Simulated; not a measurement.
Crystal: CuO (Tenorite).

```
CELL_PARAMETERS angstrom
2.34465 -1.71340 0.00000
2.34465 1.71340 0.00000
-0.86055 0.00000 5.05944
ATOMIC_POSITIONS crystal
Cu 0.49680 0.00320 0.50000
Cu 0.00320 0.49680 0.00000
O 0.40560 0.57140 0.75370
O 0.57140 0.40560 0.25370
```

Program: an electronic-structure code. Alike in all runs: potentials or basis built-in PAW; no spin polarisation; cell as given; smearing fermi-dirac 0.05 eV.

Order these runs on this cell by their pressure, lowest first.
A. level PBE; k mesh 10 × 10 × 5; cutoff (eV) 250
B. level PBE; k mesh 7 × 7 × 4; cutoff (eV) 420
C. level r2SCAN; k mesh 10 × 10 × 5; cutoff (eV) 500; points for each segment of the path 14

C (-1.3 GPa), A (3.6 GPa), B (5.7 GPa).

Caveats: the run has no spin polarisation; the pressure holds a Pulay correction of +184.6 GPa for the finite cutoff (some runs); the cutoff lies under the one recommended for these potentials (some runs); the PAW data sets come from PBE, with cores solved anew for the run's functional, which leaves a small shift of forces and pressure (some runs).

Wall-clock times with 4 atoms in the input: PBE single point (2 runs), 2.9 to 4.2 s each; r2SCAN band structure, 39 s. They ran on 2 threads of Arm Neoverse V1. The times give a sense of scale, and aren't a controlled comparison. The hosts were shared with other jobs. The program was a development build.
